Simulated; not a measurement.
**Ga under changes of volume**

One of the cells (18.543 Å³/atom); the others are scaled copies at fixed shape and fractional positions:

```
Ga
1.0
     1.38300   -4.02650    0.00000
     1.38300    4.02650    0.00000
    -0.11745    0.00000    3.32993
Ga
2
Direct
  0.13100 0.86900 0.75000
  0.86900 0.13100 0.25000
```

This isn't the form of Ga at room conditions, which is orthorhombic.

```yaml
Program: an electronic-structure code
Functional: r2SCAN
Potentials_or_basis: all-electron LAPW, scalar-relativistic
Cutoff: 256 eV (chosen from the basis error)
Basis_error_allowed: 0.001 eV/atom
k_mesh: 10 × 10 × 8
Occupations: fermi-dirac, width 0.05 eV
Spin: no spin polarisation
```

```csv
volume (Å³/atom),energy over the lowest point (meV/atom),pressure (GPa),largest force (eV/Å)
17.431,5.26,2.7,0.237
17.801,0.96,1.1,0.230
18.172,0.00,-0.2,0.222
18.543,?,?,?
18.914,6.64,-2.5,0.208
19.285,13.54,-3.4,0.200
19.656,22.46,-4.2,0.192
```

Task: What does the run at 18.543 Å³/atom give?

Result: Energy over the lowest point 2.01 meV/atom; pressure -1.4 GPa; largest force 0.215 eV/Å.

Worked out: A Birch-Murnaghan fit of order 3 (a polynomial in V^(-2/3)) to the other rows has its minimum at 18.10 Å³/atom with B0 = V·E''(V) = 64 GPa and B' = 5.3 at fixed shape and positions, which overstates the stiffness. It gives 2.02 meV/atom at 18.543 Å³/atom, against the run's 2.01, and -dE/dV = -1.5 GPa, against -1.4.

Energies are extrapolated to zero smearing.

Timing: 7 timed runs behind this (r2SCAN single point; inputs of 2 atoms) needed 48 to 64 s of wall time each (median 51 s), on one thread of Intel Xeon at 2.7 GHz. Launch command: `dft run input.yaml --threads 1 --pin off --max-ram 3072MiB --backend cpu --events-out ev --progress --plain --runs-dir out`. The hosts were shared with other jobs. The program was a development build.
